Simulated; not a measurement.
# Mn3AsN (Pm-3m): reference runs

How does Mn3AsN come out in PBE? The cell is run as given and disturbed.

Program: an electronic-structure code. These are calculated values, not measurements. Logs are shortened: lines on timing, memory, paths and dates and some standing lists are left out, and cuts for length are marked.

## Step 1: The structure

The structure is cubic, space group Pm-3m (No. 221). The conventional cell has a = 3.826 Å, b = 3.826 Å, c = 3.826 Å, α = 90.00°, β = 90.00°, γ = 90.00°. As (site symmetry m-3m) has 12 Mn at 2.71 Å as nearest neighbours. Mn (site symmetry 4/mmm) has 2 N at 1.91 Å as nearest neighbours. Around N (site symmetry m-3m) lie 6 Mn at 1.91 Å.

The cell comes from a database or a generator and needn't be the stable form of this composition.

## Step 2: Single point, PBE, collinear spin, ferromagnetic start

Contents of input.yaml:

```yaml
crystal:
  lattice:
    - [3.826193, 0.0, 0.0]
    - [0.0, 3.826193, 0.0]
    - [0.0, 0.0, 3.826193]
  atoms:
    - { symbol: As, position: [0.5, 0.5, 0.5] }
    - { symbol: Mn, position: [0.0, 0.0, 0.5], spin: 4.0 }
    - { symbol: Mn, position: [0.5, 0.0, 0.0], spin: 4.0 }
    - { symbol: Mn, position: [0.0, 0.5, 0.0], spin: 4.0 }
    - { symbol: "N", position: [0.0, 0.0, 0.0] }
hamiltonian:
  xc: pbe
  pseudopotentials: { kind: paw }
magnetization:
  spin_polarized: true
kpoints:
  mp_grid: { grid: [7, 7, 7] }
scf:
  occupations: { method: fermi_dirac, width: 0.05 }
output:
  forces: true
  stress: true
  eigenvalues: true
```

Potentials or basis: built-in PAW.

On the command line:

```console
$ dft run input.yaml --threads 2 --pin off --max-ram 5120MiB --backend cpu --events-out ev --progress --plain --runs-dir out
```

Log:

```text
Warning: RAYON_NUM_THREADS=2 ignored (pool sized by the plan → 2); use --threads N
Engine: dft, x86_64-unknown-linux-gnu
Pseudopotentials: kind: paw
Pseudopotential: As, paw, valence charge 15, recommended cutoff 420 eV (normal), As.paw
Pseudopotential: Mn, paw, valence charge 15, recommended cutoff 420 eV (normal), Mn.paw
Pseudopotential: N, paw, valence charge 5, recommended cutoff 420 eV (normal), N.paw
Functional definition: PBE
  parameter kappa = 0.804
  parameter beta = 0.06672455060314922
  exchange = pbe_x(kappa = kappa, mu = beta*pi^2/3)
  correlation = pbe_c(beta = beta)
Crystal: 5 atoms, lattice volume = 56.015 Å³
Basis set: ecut = 420 eV, 1045 PW (Γ), exchange–correlation on 54×54×54 points (8 copies of the dense FFT grid, shifted against one another)
Bands: 47, of which v1, the nominal top of the filled ones, is band 33 counted from 1 (32 counted from 0)
Symmetry: 48 space group operations
Space group: Pm-3m (ITA 221), of the structure as read, at distance tolerance 3.8e-5 Å
Magnetic group: BNS 221.92 (UNI 1594), of the structure as read, at distance tolerance 3.8e-5 Å
k-points: 20 of 343
Non-local potential: As, projectors of the file, l = 0: 2, l = 1: 2, l = 2: 3, l = 3: 1
Non-local potential: Mn, projectors of the file, l = 0: 3, l = 1: 2, l = 2: 3, l = 3: 1
Non-local potential: N, projectors of the file, l = 0: 2, l = 1: 2, l = 2: 1
PAW form: soft (Blöchl's): semilocal exchange-correlation on the pseudo side does not see the compensation charge
PAW one-centre angular grid: As, 590 points (default); XC on 64 Gauss nodes
PAW one-centre angular grid: Mn, 590 points (default); XC on 64 Gauss nodes
PAW one-centre angular grid: N, 110 points (default); XC on 64 Gauss nodes
Initial density: superposition of atomic densities (chi_scale 0.1, normalization cell, long waves kept (reshape's long-wave potential 0.01 eV rms))
Starting moments: Σ|m| = 12 μB on 3 of 5 sites
Initial wavefunctions: pseudopotential atomic-orbital guess
Functional: x = pbe(κ = 0.804, μ = 0.2195149727645171), c = pbe(β = 0.06672455060314922)
iter 1 solved again at ethr=1.92e-3 eV; its pass at ethr=3.10e-3 eV (dr2=1.25e0 eV) is discarded
SCF iter   1: F=—  HF=-16935.899745 eV  |F-HF|=—  |Δ(HF+E_count)|=         —  Δρ=1.73e-1 (↑1.73e-1 ↓1.47e-1)  dr2=1.25e0  dr2_m=1.29e1  M=5.445 μB ∫|m|=5.852 μB  β_m=0.30  ethr=1.92e-3  ⟨swp⟩=1.3  Hψ=8357  notcnv=0
Mixer restart at iter 1: flushing history
preconditioner: auto → Kerker (q_TF=auto, 2.797 Å⁻¹)  [metal: Δε(μ)=0.017 eV  Ē_g=9.767 eV  σ=0.050 eV  W_gap=0.08  n_scr=18 (ndim 8)  ℏωp=27.6 eV  f_vac=0.000  D(μ)=5.72/eV (n_scr^D=80)]
spin=Collinear: Kerker preconditioning applied to the charge; magnetization (m = ρ↑ − ρ↓) channel mixes plain (no charge-response kernel on spin).
SCF iter   2: F=—  HF=-16934.834989 eV  |F-HF|=—  |Δ(HF+E_count)|=         —  Δρ=1.03e-1 (↑9.28e-2 ↓1.03e-1)  dr2=7.20e-1  dr2_m=4.78e0  M=5.891 μB ∫|m|=6.328 μB  β_m=0.30  ethr=1.92e-3  ⟨swp⟩=2.2  Hψ=2472  notcnv=0
Mixer restart at iter 2: flushing history
SCF iter   3: F=—  HF=-16935.684393 eV  |F-HF|=—  |Δ(HF+E_count)|=   8.49e-1  Δρ=8.19e-2 (↑6.64e-2 ↓8.19e-2)  dr2=6.89e-1  dr2_m=2.73e0  M=5.694 μB ∫|m|=6.149 μB  β_m=0.65  ethr=1.11e-3  ⟨swp⟩=2.0  Hψ=2565  notcnv=0  defer=164
SCF iter   4: F=—  HF=-16937.257613 eV  |F-HF|=—  |Δ(HF+E_count)|=    1.57e0  Δρ=2.73e-2 (↑2.73e-2 ↓1.74e-2)  dr2=1.53e-1  dr2_m=2.26e-1  M=4.549 μB ∫|m|=4.988 μB  β_m=0.68  ethr=1.06e-3  ⟨swp⟩=3.0  Hψ=3728  notcnv=0  defer=165
SCF iter   5: F=—  HF=-16937.082511 eV  |F-HF|=—  |Δ(HF+E_count)|=         —  Δρ=5.20e-3 (↑5.20e-3 ↓3.64e-3)  dr2=4.54e-2  dr2_m=3.42e-3  M=4.464 μB ∫|m|=4.860 μB  β_m=0.68  ethr=2.36e-4  ⟨swp⟩=2.9  Hψ=3612  notcnv=0  defer=163
Mixer restart at iter 5: flushing history
SCF iter   6: F=—  HF=-16937.136393 eV  |F-HF|=—  |Δ(HF+E_count)|=   5.39e-2  Δρ=5.39e-3 (↑5.39e-3 ↓2.24e-3)  dr2=1.69e-2  dr2_m=1.85e-3  M=4.432 μB ∫|m|=4.801 μB  β_m=0.83  ethr=6.98e-5  ⟨swp⟩=2.0  Hψ=2395  notcnv=0  defer=163
SCF iter   7: F=—  HF=-16937.169443 eV  |F-HF|=—  |Δ(HF+E_count)|=   3.30e-2  Δρ=1.04e-3 (↑1.04e-3 ↓8.82e-4)  dr2=1.23e-3  dr2_m=6.18e-5  M=4.447 μB ∫|m|=4.814 μB  β_m=0.83  ethr=2.60e-5  ⟨swp⟩=2.1  Hψ=3478  notcnv=0  defer=163
SCF iter   8: F=—  HF=-16937.173416 eV  |F-HF|=—  |Δ(HF+E_count)|=   3.97e-3  Δρ=2.52e-3 (↑2.52e-3 ↓7.84e-4)  dr2=5.94e-3  dr2_m=4.58e-4  M=4.429 μB ∫|m|=4.789 μB  β_m=0.83  ethr=1.90e-6  ⟨swp⟩=2.0  Hψ=3472  notcnv=0  defer=163
SCF iter   9: F=—  HF=-16937.173526 eV  |F-HF|=—  |Δ(HF+E_count)|=   1.09e-4  Δρ=4.38e-4 (↑4.38e-4 ↓2.35e-4)  dr2=4.30e-4  dr2_m=1.29e-5  M=4.438 μB ∫|m|=4.801 μB  β_m=0.92  ethr=1.90e-6  ⟨swp⟩=2.0  Hψ=3346  notcnv=0  defer=163
SCF iter  10: F=—  HF=-16937.173519 eV  |F-HF|=—  |Δ(HF+E_count)|=   6.08e-6  Δρ=2.28e-4 (↑2.28e-4 ↓4.45e-5)  dr2=2.72e-5  dr2_m=6.77e-6  M=4.438 μB ∫|m|=4.800 μB  β_m=0.96  ethr=6.61e-7  ⟨swp⟩=1.7  Hψ=2259  notcnv=0  defer=158
SCF iter  11: F=—  HF=-16937.173569 eV  |F-HF|=—  |Δ(HF+E_count)|=   4.95e-5  Δρ=4.78e-5 (↑4.78e-5 ↓2.42e-5)  dr2=1.26e-6  dr2_m=2.02e-7  M=4.438 μB ∫|m|=4.801 μB  β_m=0.93  ethr=4.19e-8  ⟨swp⟩=2.2  Hψ=2794  notcnv=0  defer=158
SCF iter  12: F=—  HF=-16937.173569 eV  |F-HF|=—  |Δ(HF+E_count)|=   3.08e-7  Δρ=1.36e-5 (↑1.36e-5 ↓1.12e-5)  dr2=3.97e-7  dr2_m=1.87e-8  M=4.438 μB ∫|m|=4.801 μB  β_m=0.85  ethr=1.94e-9  ⟨swp⟩=2.1  Hψ=2742  notcnv=0  defer=158
SCF iter  13: F=—  HF=-16937.173569 eV  |F-HF|=—  |Δ(HF+E_count)|=   5.08e-8  Δρ=5.69e-6 (↑4.13e-6 ↓5.69e-6)  dr2=3.48e-8  dr2_m=2.29e-9  M=4.438 μB ∫|m|=4.801 μB  β_m=0.93  ethr=6.11e-10  ⟨swp⟩=2.0  Hψ=2681  notcnv=0  defer=158
SCF iter  14: F=-16937.173569 eV  HF=-16937.173569 eV  |F-HF|=1.34e-8  |Δ(HF+E_count)|=   1.77e-8  Δρ=2.92e-6 (↑2.92e-6 ↓2.08e-6)  dr2=1.55e-8  dr2_m=1.03e-9  M=4.438 μB ∫|m|=4.801 μB  ethr=5.36e-11  ⟨swp⟩=7.8  Hψ=8021  notcnv=0
SCF 1 converged in 14 iterations: F = -16937.173569 eV  dr2 = 1.55e-8
WARN: an SCF from ferrimagnetic starting moments (0.00, 4.00, -4.00, 4.00, 0.00 Bohr magnetons, atom by atom) was not made, by what the run has read of turns of its moments that order reads lower: the deck asks for what bars it, or types moments that do (magnetization.spin_polarized, in the input reference, names some of the keys), or the run goes by scf.lower_state_search: light, the default, which as a rule tries one only behind a close that has lost an order of both signs, or on which an open d or half-filled 4f shell of a PAW file has lost a moment that was set nearer to Hund's than to what is left; or, under a Hubbard U, one that names an f shell that the input leaves bare beside given moments, or a larger moment for a shell of low spin that is given one. standard, with a start from the atoms, tries one behind each close (in a relaxation, ahead of its steps or at their end). To set out from that order, type those moments (crystal.atoms[].spin; where shells were raised to Hund's moment, beside crystal.symmetry.detect: false) under scf.lower_state_search: light. The bands of the close that named these starting moments, or of the one ahead of a search that led to it (under cold or Methfessel-Paxton smearing those of the Gaussian ahead of it) read a cost of -76.10 meV for the turn to them, carried on from a small turn (-76.10 by the pairs of d shells alone)
SCF converged after 14 iterations
Magnetization: 4.4381 μB (34.7190 up, 30.2810 down)
Absolute magnetization: 4.7977 μB (∫|ρ↑−ρ↓|, with the PAW one-centre terms)
Spin contamination: 0.0709 ħ² per cell (⟨S²⟩ above its minimum at these occupations)
Per-site moments (μB) at R_I (Å): [(-0.04985281040086804, 1.1160298942767564), (1.3109815914014988, 0.78915230625), (1.3109815914014988, 0.78915230625), (1.3109815914014984, 0.78915230625), (-0.08353945334233985, 0.78915230625)]
Free energy (F): -16937.173569 eV
Harris-Foulkes:  -16937.173569 eV  (|F-HF|=1.34e-8)
Internal energy: -16937.135405 eV  (E = F + TS)
E sigma→0 (E₀):  -16937.154487 eV
Entropy (-TS):   -0.038164 eV (-7.633 meV/atom)
Fermi energy:    17.974763 eV
--- Per-component energies (eV) ---
  E_band       = -686.484927
  E_kinetic    = 1162.829329
  E_local      = -6628.345687  (includes V_loc(G=0)·N_el)
  E_nonlocal   = 102.112792
  E_hartree    = 2981.653845
  E_xc         = -484.012367
  E_vxc        = -597.504252  (∫ρ·V_xc dr)
  E_paw        = -5865.629907  (= ΣΔE_a)
  E_vpaw       = -688.888815  (= ΣTr[D̂ρ^β])
  E_aug_tail   = 0.000081  (compensation charges beyond the density's cutoff)
  E_ewald      = -8205.743492
  E_smearing   = -0.038164  (= −TS)
  E_closure    = 0.000000  (closes the sum)
  Σ components = -16937.173569   (vs F -16937.173569, Δ=0.00e0)
--- Forces (eV/Å), atoms counted from 1 ---
  atom   1  As     0.00000000     0.00000000     0.00000000
  atom   2  Mn     0.00000000     0.00000000     0.00000000
  atom   3  Mn    -0.00000000    -0.00000000    -0.00000000
  atom   4  Mn     0.00000000     0.00000000    -0.00000000
  atom   5  N     -0.00000000     0.00000000     0.00000000
  max |Σ_I F_I| component: 6.92e-29 eV/Å
--- Stress (GPa, compression-positive) ---
       -1.223633      -0.000000       0.000000
        0.000000      -1.223633       0.000000
        0.000000       0.000000      -1.223633
  P = ⅓ Tr σ = -1.2236 GPa (-12.236 kbar)
--- Band table (eV; the first three rows and the last of 40) ---
  k-point 0 ↑: bands = ["-62.2340", "-62.1776", "-62.1776", "-31.1325", "-31.1325", "-31.1325", "-30.9363", "-30.9363", "-30.9363", "-30.8886", "-30.8886", "-30.8886", "-18.3733", "-18.3733", "-18.3733", "-18.3716", "-18.3716", "0.2357", "5.1440", "12.5404", "12.5404", "12.5404", "14.1797", "14.1797", "14.1797", "14.3160", "14.3160", "16.4355", "16.4355", "16.4355", "16.8278", "16.8278", "16.8278", "17.0315", "17.0315", "18.1550", "18.1550", "18.1550", "18.1742", "18.2676", "22.9894", "23.8271", "23.8271", "29.3255", "29.3255", "29.3255", "30.1296"]
  k-point 1 ↑: bands = ["-62.2316", "-62.1801", "-62.1776", "-31.1266", "-31.1266", "-31.1226", "-30.9383", "-30.9383", "-30.9369", "-30.9004", "-30.8926", "-30.8926", "-18.3733", "-18.3732", "-18.3732", "-18.3715", "-18.3711", "0.3460", "5.2283", "11.9602", "12.4503", "12.4503", "13.9744", "14.0451", "14.0451", "14.2399", "14.4761", "15.9372", "16.2430", "16.2430", "16.3597", "17.0333", "17.4896", "17.4896", "17.7068", "18.0619", "18.1469", "18.1469", "18.1553", "18.9820", "23.4336", "23.8155", "24.3135", "27.9127", "27.9127", "28.4898", "29.8690"]
  k-point 2 ↑: bands = ["-62.2249", "-62.1867", "-62.1775", "-31.1120", "-31.1120", "-31.0953", "-30.9447", "-30.9447", "-30.9381", "-30.9318", "-30.9009", "-30.9009", "-18.3733", "-18.3730", "-18.3730", "-18.3712", "-18.3700", "0.6148", "5.4131", "11.0792", "12.2727", "12.2727", "12.6911", "13.7549", "13.7549", "14.3933", "14.9040", "15.9169", "16.1709", "16.3403", "16.3403", "17.0239", "17.7523", "18.0266", "18.0266", "18.0623", "18.1559", "18.6022", "18.6022", "19.6503", "23.7843", "24.3285", "26.0431", "26.0838", "26.0838", "27.1841", "29.4724"]
  k-point 19 ↓: bands = ["-60.5425", "-60.5395", "-60.5395", "-30.0330", "-29.6713", "-29.6713", "-29.2579", "-29.2563", "-29.2563", "-29.0631", "-29.0631", "-29.0617", "-18.3720", "-18.3720", "-18.3720", "-18.3645", "-18.3645", "1.9655", "6.4262", "9.9187", "9.9353", "9.9353", "13.2519", "13.3034", "13.3034", "16.6329", "16.6329", "16.6809", "17.0648", "17.0648", "17.1926", "18.9370", "18.9370", "19.0831", "19.3514", "19.3514", "19.3994", "21.0340", "21.0457", "21.0457", "25.4417", "26.1916", "26.1917", "28.3914", "28.9566", "28.9566", "29.1428"]
```

It took 4.8 s on 2 threads of AMD EPYC 9R14 (Zen 4), shared host; peak memory 0.5 GiB.

What came out:

* Free energy: -16937.1736 eV
* Pressure: -1.2 GPa
* Band gap on the k mesh: none (metal or under the smearing width)
* Net moment: 4.44 μB per cell
* Absolute moment: 4.80 μB per cell
* Site moments: As -0.05; Mn +1.31; N -0.08 μB

Levels at points of the mesh, in eV from the Fermi level:
Spin up:
```tsv
k point	band 31	band 32	band 33	band 34	band 35	band 36	band 37	band 38	band 39	band 40
(0.00, 0.00, 0.00)	-1.15	-1.15	-1.15	-0.94	-0.94	0.18	0.18	0.18	0.20	0.29
```
Spin down:
```
           k point  band 28  band 29  band 30  band 31  band 32  band 33
(0.00, 0.00, 0.00)    -1.22    -1.22    -1.22     0.34     0.34     0.42
```

Caveat: the magnetic or orbital state may not be the lowest; only a ferromagnetic start was run, and an antiferromagnetic order may lie lower in energy.

## Step 3: Single point, PBE, collinear spin, ferromagnetic start (atoms moved at random, drawn with an rms of 0.05 Å)

Contents of input.yaml:

```yaml
crystal:
  lattice:
    - [3.826193, 0.0, 0.0]
    - [0.0, 3.826193, 0.0]
    - [0.0, 0.0, 3.826193]
  atoms:
    - { symbol: As, position: [0.511759, 0.499287, 0.495338] }
    - { symbol: Mn, position: [0.00156, 0.002097, 0.522368], spin: 4.0 }
    - { symbol: Mn, position: [0.499119, 0.005673, -0.002264], spin: 4.0 }
    - { symbol: Mn, position: [0.009574, 0.490704, 0.002542], spin: 4.0 }
    - { symbol: "N", position: [-0.017814, -0.000277, 0.011614] }
hamiltonian:
  xc: pbe
  pseudopotentials: { kind: paw }
magnetization:
  spin_polarized: true
kpoints:
  mp_grid: { grid: [7, 7, 7] }
scf:
  occupations: { method: fermi_dirac, width: 0.05 }
output:
  forces: true
  stress: true
  eigenvalues: true
```

Potentials or basis: built-in PAW.

On the command line:

```console
$ dft run input.yaml --threads 2 --pin off --max-ram 5120MiB --backend cpu --events-out ev --progress --plain --runs-dir out
```

Log:

```text
Warning: RAYON_NUM_THREADS=2 ignored (pool sized by the plan → 2); use --threads N
Engine: dft, x86_64-unknown-linux-gnu
Pseudopotentials: kind: paw
Pseudopotential: As, paw, valence charge 15, recommended cutoff 420 eV (normal), As.paw
Pseudopotential: Mn, paw, valence charge 15, recommended cutoff 420 eV (normal), Mn.paw
Pseudopotential: N, paw, valence charge 5, recommended cutoff 420 eV (normal), N.paw
Functional definition: PBE
  parameter kappa = 0.804
  parameter beta = 0.06672455060314922
  exchange = pbe_x(kappa = kappa, mu = beta*pi^2/3)
  correlation = pbe_c(beta = beta)
[... 71 lines left out ...]
  E_smearing   = -0.036462  (= −TS)
  E_closure    = -0.000000  (closes the sum)
  Σ components = -16937.118227   (vs F -16937.118227, Δ=0.00e0)
--- Forces (eV/Å), atoms counted from 1 ---
  atom   1  As    -0.23910923     0.00531880     0.18836419
  atom   2  Mn     0.07920040    -0.03578602    -0.66165188
  atom   3  Mn    -0.69952286    -0.03075372     0.00765092
  atom   4  Mn     0.08342174     0.48902255     0.01511896
  atom   5  N      0.77602085    -0.42781335     0.45050698
  max |Σ_I F_I| component: 1.17e-5 eV/Å
--- Stress (GPa, compression-positive) ---
        0.047992      -0.118925      -0.113070
       -0.118925      -1.061256       0.043753
       -0.113070       0.043753      -0.876401
  P = ⅓ Tr σ = -0.6299 GPa (-6.299 kbar)
--- Band table (eV; the first three rows and the last of 344) ---
  k-point 0 ↑: bands = ["-62.2378", "-62.1900", "-62.1241", "-31.1461", "-31.1337", "-31.1106", "-30.9516", "-30.9336", "-30.9235", "-30.8766", "-30.8494", "-30.8472", "-18.3786", "-18.3783", "-18.3775", "-18.3766", "-18.3760", "0.2423", "5.1454", "12.4388", "12.4701", "12.4974", "14.1940", "14.2416", "14.2545", "14.3008", "14.3425", "16.3785", "16.4173", "16.4271", "16.6037", "16.7467", "16.8865", "17.1585", "17.2374", "18.1479", "18.1965", "18.2385", "18.2527", "18.3027", "22.9399", "23.8111", "23.8452", "29.3344", "29.3438", "29.3483", "30.0843"]
  k-point 1 ↑: bands = ["-62.2366", "-62.1900", "-62.1253", "-31.1417", "-31.1296", "-31.1001", "-30.9523", "-30.9328", "-30.9229", "-30.8884", "-30.8546", "-30.8524", "-18.3785", "-18.3782", "-18.3775", "-18.3761", "-18.3758", "0.3519", "5.2293", "11.9049", "12.3607", "12.4344", "13.8973", "14.0536", "14.1443", "14.2952", "14.5060", "15.9289", "16.1828", "16.2116", "16.4207", "16.9935", "17.4407", "17.5223", "17.7336", "18.0771", "18.1522", "18.2536", "18.2862", "19.0116", "23.3899", "23.8269", "24.2949", "27.8531", "27.9119", "28.5371", "29.8717"]
  k-point 2 ↑: bands = ["-62.2339", "-62.1899", "-62.1281", "-31.1314", "-31.1196", "-31.0708", "-30.9540", "-30.9322", "-30.9213", "-30.9185", "-30.8676", "-30.8650", "-18.3783", "-18.3779", "-18.3774", "-18.3756", "-18.3750", "0.6188", "5.4132", "11.0594", "12.1991", "12.2590", "12.6845", "13.7572", "13.7794", "14.4259", "14.9393", "15.9036", "16.1840", "16.2785", "16.3659", "17.0211", "17.7528", "17.9721", "18.0226", "18.1176", "18.1956", "18.6729", "18.6918", "19.6718", "23.7887", "24.2942", "25.8170", "26.0893", "26.2022", "27.2772", "29.4868"]
  k-point 171 ↓: bands = ["-60.5987", "-60.5248", "-60.5161", "-29.9068", "-29.7824", "-29.7168", "-29.2443", "-29.2080", "-29.1821", "-29.1353", "-29.1212", "-29.0886", "-18.3765", "-18.3759", "-18.3751", "-18.3723", "-18.3699", "1.0253", "5.7332", "10.6058", "11.2705", "11.6885", "12.5400", "13.8992", "14.0240", "15.9672", "16.4354", "17.1884", "17.2623", "17.7065", "18.1403", "18.4405", "18.5417", "19.0038", "19.1971", "19.3128", "19.9524", "20.3565", "21.1542", "21.6283", "23.7341", "24.6211", "25.0612", "25.2193", "27.8636", "28.9577", "29.1577"]
```

Wall time 76 s (2 threads of AMD EPYC 9R14 (Zen 4), shared host); peak memory 0.92 GiB.

Results:

```yaml
Free_energy: -16937.1182 eV
Pressure: -0.6 GPa
Largest_force: 0.994 eV/Å
Band_gap_on_the_k_mesh: none (metal or under the smearing width)
Net_moment: 4.39 μB per cell
Absolute_moment: 4.75 μB per cell
Site_moments: As -0.05; Mn +1.20, +1.31, +1.32; N -0.08 μB
```

Forces in eV/Å, atoms in the order of the input:
```
As  -0.239  0.005  0.188
Mn   0.079 -0.036 -0.662
Mn  -0.700 -0.031  0.008
Mn   0.083  0.489  0.015
N    0.776 -0.428  0.451
```

Levels at points of the mesh, in eV from the Fermi level:
Spin up:
| k point | band 33 | band 34 | band 35 | band 36 | band 37 | band 38 |
| --- | --- | --- | --- | --- | --- | --- |
| (0.00, 0.00, 0.00) | -1.09 | -0.82 | -0.74 | 0.17 | 0.22 | 0.26 |
Spin down:
```tsv
k point	band 28	band 29	band 30	band 31	band 32	band 33
(0.00, 0.00, 0.00)	-1.29	-1.23	-1.21	0.35	0.41	0.43
```

Caveat: the magnetic or orbital state may not be the lowest; only a ferromagnetic start was run, and an antiferromagnetic order may lie lower in energy.
